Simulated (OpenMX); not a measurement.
ZrO2:

```xyz
12
Lattice="6.6350 -1.9928 0.0000 6.6350 1.9928 0.0000 -2.0764 0.0000 6.7444" Properties=species:S:1:pos:R:3 pbc="T T T"
Zr   10.2928    0.0000    5.3162
Zr   10.2717    0.0000    1.4301
Zr    0.9219    0.0000    5.3142
Zr    0.9009    0.0000    1.4281
O    12.2341    0.0000    0.8221
O     3.0812    0.0000    5.3331
O    10.5184    0.0000    3.3415
O     8.0434    0.0000    5.7599
O     3.1503    0.0000    0.9845
O     0.6752    0.0000    3.4028
O     8.1124    0.0000    1.4113
O    -1.0404    0.0000    5.9223
```

The cell comes from a database or a generator and needn't be the stable form of this composition.

```yaml
Program: OpenMX 3.8.5
Task: single point
Functional: PBE
Potentials_or_basis: OpenMX 2013 PBE set, Zr7.0-s3p2d2, O6.0-s2p2d1, grid cutoff 400 Ry
k_mesh: 7 × 7 × 5
Occupations: fermi-dirac, width 0.05 eV
Spin: no spin polarisation
```

On this cell: pressure 5.6 GPa; largest force 0.202 eV/Å; band gap on the k mesh 4.10 eV, indirect (least direct gap 4.22 eV).

The same run follows on a disturbed copy (atoms moved at random, drawn with an rms of 0.05 Å):

```
CELL_PARAMETERS angstrom
6.63501 -1.99278 0.00000
6.63501 1.99278 0.00000
-2.07637 0.00000 6.74435
ATOMIC_POSITIONS crystal
Zr 0.89115 0.91519 0.78566
Zr 0.80705 0.80367 0.21410
Zr 0.19906 0.18461 0.79746
Zr 0.11267 0.08745 0.20821
O 0.94677 0.93688 0.12060
O 0.35603 0.35468 0.78502
O 0.88396 0.85410 0.49940
O 0.73982 0.74456 0.85102
O 0.26717 0.25143 0.14645
O 0.13849 0.12093 0.51317
O 0.65753 0.63433 0.21562
O 0.03689 0.07812 0.87275
```

**Question.** What does the disturbed cell give?

**Answer.** The energy moves by +28.0 meV/atom; pressure 6.1 GPa; largest force 2.416 eV/Å; band gap on the k mesh 3.84 eV, indirect (least direct gap 3.96 eV).

Forces on the atoms (eV/Å):
```
Zr  -2.375 -0.246  0.365
Zr   0.920 -0.335  0.091
Zr   1.693  0.395 -1.419
Zr  -0.450  0.127  1.798
O   -0.193 -0.111  0.305
O    0.458  0.326  0.296
O    0.320  0.000 -1.573
O   -0.429 -0.471  0.641
O    0.039  0.209 -0.023
O    0.009  0.004 -1.250
O   -0.469  0.196 -0.307
O    0.435 -0.131  1.080
```

Caveats: an odd mesh through Γ misses points on the zone boundary, where band edges often lie; the basis of atomic orbitals isn't converged, which shifts pressures, moduli and gaps.

Of two timed runs behind this (PBE single point; inputs of 12 atoms), the shorter needed 8.5 min of wall time and the longer 8.8 min, on one thread of Arm Neoverse V1. Launch command: `openmx ZrO2.dat -nt 1 > ZrO2.std`. The hosts were shared with other jobs.
